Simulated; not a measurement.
Deforming LiPd

```
Li Pd
1.0
     2.76700    0.00000    0.00000
    -1.38350    2.39629    0.00000
     0.00000    0.00000    4.14900
Li Pd
1 1
Direct
  0.66667 0.33333 0.00000
  0.00000 0.00000 0.50000
```

Atom numbers follow the list: Li1, Pd2.

The cell is COD entry 1540314, as deposited and not checked against the literature; nothing was relaxed.

Spin polarisation is left out, and whether a magnetic state lies lower isn't shown here.

Computed with DFT, PBEsol, all-electron PAW with datasets made for the crystal, scalar-relativistic.

Numerical set-up: a Γ-centred 14×14×8 k mesh, Fermi–Dirac smearing of 0.05 eV, cutoff 260 eV (chosen by the program for this cell), no spin polarisation.

The unchanged cell is at -1.92 GPa.

In a metal, stresses and small energies carry noise from the k mesh.

x, y and z are the Cartesian axes of the cell as listed; fractional coordinates follow a strain, and an engineering shear is twice the off-diagonal strain component.

Task: One change gave: energy change under 1 meV/atom; stress change (xx, yy, zz, yz, xz, xy) 0.01, 0.02, 0.02, -0.24, -0.24, -0.58 GPa, compression positive; change of the force on Li1 (-0.012, 0.000, 0.001) eV/Å. Which change was it?
A. equal xy, yz and zx engineering shear strains of +2 %
B. equal xy, yz and zx engineering shear strains of -2 %
C. equal xy, yz and zx engineering shear strains of -1 %
D. equal xy, yz and zx engineering shear strains of +1 %

Result: D. For equal xy, yz and zx engineering shear strains of -2 %: energy change +2 meV/atom; stress change (xx, yy, zz, yz, xz, xy) 0.04, 0.09, 0.06, 0.46, 0.46, 1.15 GPa, compression positive; change of the force on Li1 (0.030, 0.001, 0.003) eV/Å. For equal xy, yz and zx engineering shear strains of -1 %: energy change under 1 meV/atom; stress change (xx, yy, zz, yz, xz, xy) 0.01, 0.02, 0.02, 0.23, 0.23, 0.58 GPa, compression positive; change of the force on Li1 (0.014, 0.000, 0.001) eV/Å. For equal xy, yz and zx engineering shear strains of +2 %: energy change +2 meV/atom; stress change (xx, yy, zz, yz, xz, xy) 0.04, 0.09, 0.06, -0.48, -0.48, -1.17 GPa, compression positive; change of the force on Li1 (-0.023, 0.001, 0.003) eV/Å.

Run times: 5 timed runs behind this (inputs of 2 atoms) needed 24 to 72 s of wall time each (median 69 s), on one thread of Arm Neoverse V1 or Intel Xeon 6975P-C (Granite Rapids). Launch command: `dft run input.yaml --threads 1 --pin off --max-ram 3072MiB --backend cpu --events-out ev --progress --plain --runs-dir out`. The hosts were shared, so the times are rough. The program was a development build.
